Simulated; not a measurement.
Single points with r2SCAN, PAW, spin-restricted, at the geometries given.

Problem. Rank them by pressure, from most stretched to most compressed.
A.
Mo (500 eV, 14×14×7 mesh on the cell that ran, as a rule the primitive one, fermi-dirac 0.1 eV)
```
Mo
1.0
    -1.58023    1.58023    1.58023
     1.58023   -1.58023    1.58023
     3.16047    3.16047   -3.16047
Mo
2
Direct
  0.00000 0.00000 0.00000
  0.00000 0.00000 0.50000
```
B.
CaGa (500 eV, 6×6×6 mesh on the cell that ran, as a rule the primitive one, gaussian 0.0107 eV)
```cif
data_structure
_symmetry_space_group_name_H-M 'Fd-3m:1'
_symmetry_Int_Tables_number 227
_cell_length_a 7.2600
_cell_length_b 7.2600
_cell_length_c 7.2600
_cell_angle_alpha 90.000
_cell_angle_beta 90.000
_cell_angle_gamma 90.000
_cell_volume 382.65
loop_
_atom_site_label
_atom_site_type_symbol
_atom_site_symmetry_multiplicity
_atom_site_Wyckoff_symbol
_atom_site_fract_x
_atom_site_fract_y
_atom_site_fract_z
_atom_site_occupancy
Ga1 Ga 8 b 0.00000 0.00000 0.50000 1
Ca1 Ca 8 a 0.50000 0.00000 0.50000 1
```
C.
CdIn2Se4 (500 eV, 5×5×5 mesh on the cell that ran, as a rule the primitive one, fermi-dirac 0.0397 eV)
```
Se In Cd
1.0
     0.00000    5.82295    0.00000
     5.82295    0.00000    0.00000
     2.91148    2.91148   -5.82193
Se In Cd
4 2 1
Direct
  0.35000 0.39000 0.74000
  0.61000 0.09000 0.26000
  0.91000 0.87000 0.74000
  0.13000 0.65000 0.26000
  0.75000 0.25000 0.50000
  0.50000 0.50000 0.00000
  0.00000 0.00000 0.00000
```

Solution. A (-2.0 GPa), B (1.3 GPa), C (2.9 GPa).

Origins: CaGa, a known structure type with other elements, at an estimated volume; CdIn2Se4, a known structure type with other elements, at an estimated volume; Mo, a database entry at a rescaled volume.

Cost: 3 timed runs behind this (inputs of 2 to 7 atoms) needed 19 s to 2.3 min of wall time each, on one thread (processor not recorded). The program was a development build.
